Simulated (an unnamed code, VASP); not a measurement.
## GaSb: VASP beside the unnamed code

File INCAR:

```
PREC = Accurate ; ENCUT = 520
EDIFF = 1E-6 ; ISMEAR = 0
SIGMA = 0.1 ; LREAL = False
LASPH = True ; NELM = 100
ALGO = Fast ; ISIF = 2
LWAVE = False ; LCHARG = True
GGA = PE ; LELF = True
LVHAR = True ; NBANDS = 26
```

KPOINTS

```
Automatic mesh
0
Gamma
  12 12 6
```

Contents of POSCAR:

```
GaSb
1.0
    4.4856492608      0.0000000000      0.0000000000
   -2.2428246303      3.8846862122      0.0000000000
    0.0000000000      0.0000000000      7.4055874103
Ga Sb
2 2
Direct
    0.6666666700      0.3333333300      0.5006830800
    0.3333333300      0.6666666700      0.0006830800
    0.6666666700      0.3333333300      0.8742169200
    0.3333333300      0.6666666700      0.3742169200
```

Input for the unnamed code:

```yaml
crystal:
  lattice:
    - [4.4856492608, 0.0, 0.0]
    - [-2.2428246303, 3.8846862122, 0.0]
    - [0.0, 0.0, 7.4055874103]
  atoms:
    - { symbol: Ga, position: [0.66666667, 0.33333333, 0.50068308] }
    - { symbol: Ga, position: [0.33333333, 0.66666667, 0.00068308] }
    - { symbol: Sb, position: [0.66666667, 0.33333333, 0.87421692] }
    - { symbol: Sb, position: [0.33333333, 0.66666667, 0.37421692] }
basis:
  ecutwfc: 420
kpoints:
  mp_grid: { grid: [12, 12, 6] }
hamiltonian:
  xc: pbe
scf:
  occupations: { method: gaussian, width: 0.1 }
output:
  forces: true
  stress: true
  eigenvalues: true
```

Alike in both runs: task single point; functional PBE; k mesh 12 × 12 × 6; occupations gaussian, width 0.1 eV; no spin polarisation.

|  | VASP | unnamed code |
| --- | --- | --- |
| version | VASP 6.6.1 | unnamed code |
| potentials or method | VASP PAW PBE potentials, release 64 (Ga_d, Sb) | scalar-relativistic, plane waves, PAW |
| plane-wave cutoff (eV) | 520 | 420 |
| valence electrons in the cell | 36 | 56 |

The unnamed code gave:

* gap on the k mesh at the Fermi level (eV): 0.02
* least direct gap on the mesh (eV): 0.02
* pressure (GPa): -2.8
* rms of the force components (eV/Å): 0.021

Q: Estimate VASP's values.

A: gap on the k mesh at the Fermi level (eV): 0.02; least direct gap on the mesh (eV): 0.02; pressure (GPa): -2.7; rms of the force components (eV/Å): 0.021.

Atom by atom the forces differ by 0.000 eV/Å (rms over components). The functional is the same, so the differences come from potentials, cutoffs and numerics. The two sets of potentials don't hold the same shells in valence.

Caveats: spin-orbit coupling is left out, which moves the levels of the heavy elements. A k mesh can miss the band edges.
